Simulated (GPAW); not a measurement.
Crystal: BaS.

```
Ba S
1.0
     0.00000    3.19375    3.19375
     3.19375    0.00000    3.19375
     3.19375    3.19375    0.00000
Ba S
1 1
Direct
  0.00000 0.00000 0.00000
  0.50000 0.50000 0.50000
```

* Program: GPAW 26.7.0
* Task: relaxation of cell and atoms
* Functional: BLYP
* Potentials or basis: PAW data sets generated in the run's folder for this functional
* Cutoff: 600 eV
* Basis: pw
* k mesh: 7 × 7 × 7
* Occupations: fermi-dirac, width 0.05 eV
* Spin: no spin polarisation

At the start: pressure 3.4 GPa; volume 32.58 Å³/atom.

Question: Where does the relaxation end?

Answer: Over 4 steps the energy falls by 26.6 meV/atom and the volume is 35.16 Å³/atom (+7.9 %); space group Fm-3m (No. 225, to 0.05 Å).

The path:
```tsv
step	energy change (eV)	largest force (eV/Å)	pressure (GPa)	volume (Å³)
1	0.0000	0.0000	3.44	65.15
2	-0.0189	0.0000	2.68	66.14
3	-0.0528	0.0000	0.21	69.98
4	-0.0532	0.0000	0.01	70.33
```

Final structure:
```yaml
crystal:
  lattice:
    - [0.00000, 3.27619, 3.27619]
    - [3.27619, 0.00000, 3.27619]
    - [3.27619, 3.27619, 0.00000]
  atoms:
    - { symbol: Ba, position: [0.00000, 0.00000, 0.00000] }
    - { symbol: S, position: [0.50000, 0.50000, 0.50000] }
```

Caveat: the real-space grid changes only in steps as the cell moves.

Run time: the BLYP cell relaxation behind this (2 atoms in its input) needed 58 s (wall time) on one thread of Arm Neoverse V1. The host was shared with other jobs, which can slow a run.
